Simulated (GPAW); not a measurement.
The system is TePb.

```
Pb Te
1.0
     0.00000    3.23100    3.23100
     3.23100    0.00000    3.23100
     3.23100    3.23100    0.00000
Pb Te
1 1
Cartesian
  0.0000 0.0000 0.0000
  3.2310 3.2310 3.2310
```

| Property | Result |
| --- | --- |
| Program | GPAW 26.7.0 |
| Task | relaxation of cell and atoms |
| Functional | RPBE |
| Potentials or basis | the program's PAW data sets (release 1.2.1) made for this functional |
| Cutoff | 600 eV |
| Basis | pw |
| k mesh | 7 × 7 × 7 |
| Occupations | fermi-dirac, width 0.05 eV |
| Spin | no spin polarisation |

At the start: pressure 3.4 GPa; volume 33.73 Å³/atom.

Question: How do energy, volume and symmetry change on relaxing?

Answer: Over 4 steps the energy falls by 28.1 meV/atom and the volume is 36.59 Å³/atom (+8.5 %); space group Fm-3m (No. 225, to 0.05 Å).

Step by step:
```tsv
step	energy change (eV)	largest force (eV/Å)	pressure (GPa)	volume (Å³)
1	0.0000	0.0000	3.36	67.46
2	-0.0193	0.0000	2.64	68.49
3	-0.0559	0.0000	0.22	72.76
4	-0.0562	0.0000	0.02	73.18
```

Final structure:
```
Pb Te
1.0
     0.00000    3.31984    3.31984
     3.31984    0.00000    3.31984
     3.31984    3.31984    0.00000
Pb Te
1 1
Direct
  0.00000 0.00000 0.00000
  0.50000 0.50000 0.50000
```

Caveat: the real-space grid changes only in steps as the cell moves.

Run time: the RPBE cell relaxation behind this (2 atoms in its input) took 59 s of wall time on one thread of Arm Neoverse V2. The host was shared, so the time is rough.
